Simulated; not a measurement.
MgBr2 with hydrogen replacing Br: a run for the field gradients

```yaml
crystal:
  lattice:
    - [7.62, 0.0, 0.0]
    - [-3.81, 6.5991135768, 0.0]
    - [0.0, 0.0, 12.52]
  atoms:
    - { symbol: Mg, position: [0.0, 0.0, 0.0] }
    - { symbol: Mg, position: [0.0, 0.0, 0.5] }
    - { symbol: Mg, position: [0.0, 0.5, 0.0] }
    - { symbol: Mg, position: [0.0, 0.5, 0.5] }
    - { symbol: Mg, position: [0.5, 0.0, 0.0] }
    - { symbol: Mg, position: [0.5, 0.0, 0.5] }
    - { symbol: Mg, position: [0.5, 0.5, 0.0] }
    - { symbol: Mg, position: [0.5, 0.5, 0.5] }
    - { symbol: H, position: [0.1666666666, 0.3333333334, 0.125] }
    - { symbol: Br, position: [0.1666666666, 0.3333333334, 0.625] }
    - { symbol: Br, position: [0.1666666666, 0.8333333334, 0.125] }
    - { symbol: Br, position: [0.1666666666, 0.8333333334, 0.625] }
    - { symbol: Br, position: [0.6666666666, 0.3333333334, 0.125] }
    - { symbol: Br, position: [0.6666666666, 0.3333333334, 0.625] }
    - { symbol: Br, position: [0.6666666666, 0.8333333334, 0.125] }
    - { symbol: Br, position: [0.6666666666, 0.8333333334, 0.625] }
    - { symbol: Br, position: [0.3333333334, 0.1666666666, 0.375] }
    - { symbol: Br, position: [0.3333333334, 0.1666666666, 0.875] }
    - { symbol: Br, position: [0.3333333334, 0.6666666666, 0.375] }
    - { symbol: Br, position: [0.3333333334, 0.6666666666, 0.875] }
    - { symbol: Br, position: [0.8333333334, 0.1666666666, 0.375] }
    - { symbol: Br, position: [0.8333333334, 0.1666666666, 0.875] }
    - { symbol: Br, position: [0.8333333334, 0.6666666666, 0.375] }
    - { symbol: Br, position: [0.8333333334, 0.6666666666, 0.875] }
kpoints:
  mp_grid: { grid: [3, 3, 2] }
scf:
  occupations: { method: fermi_dirac, width: 0.01 }
hamiltonian:
  xc: pbe
  pseudopotentials: { kind: nc }
output:
  forces: true
  stress: true
  populations: true
  efg:
    quadrupole_moments_barn: { Mg: 0.1994, H: 0.00285783, Br: 0.2579 }
    contact_densities: true
```

```sh
dft run input.yaml --threads 1 --pin off --max-ram 3072MiB --backend cpu --events-out ev --progress --plain --runs-dir out
```

**Question.** What happens when this input is run?

**Answer.** The input was rejected before any iteration. The program says:

```
Error: output.efg without hamiltonian.pseudopotentials.kind: paw|paw_fr|all_electron or hamiltonian.pseudopotentials.kind: all_electron — the all-electron EFG reconstruction needs the PAW one-centre densities; drop the efg request, or set kind: paw (paw_fr under spin-orbit coupling) (under a functional that reads the kinetic-energy density, kind: paw is refused in some combinations and carries risks of its own in the rest: see hamiltonian.xc for the refusals and hamiltonian.pseudopotentials.kind for the risks, both in the input reference; kind: paw is refused beside gw.static_remainder)
```

Against a sound input the change was `hamiltonian.pseudopotentials`: {kind: paw} → {kind: nc}.

With the sound settings the run converges and gives V_zz (10²¹ V/m²) Mg1 0.59 (η 0.02), Mg2 -0.014 (η 0.78), Mg5 -0.010 (η 0.00), Mg6 -0.012 (η 0.00), H -0.040 (η 0.00), Br10 -0.84 (η 0.00), among others; a site carries the number of its first atom in the input. The defect repeats with the cell of 24 atoms, so it feels its images: sites between two images don't show the values beside a lone defect, and zeros or small values of η there can come from the images' arrangement. Br and Mg carry a gradient in the pure host already, so the values there aren't the defect's effect alone. The neighbours have not yet relaxed around the defect (largest force 1.4 eV/Å), so a real crystal will differ.
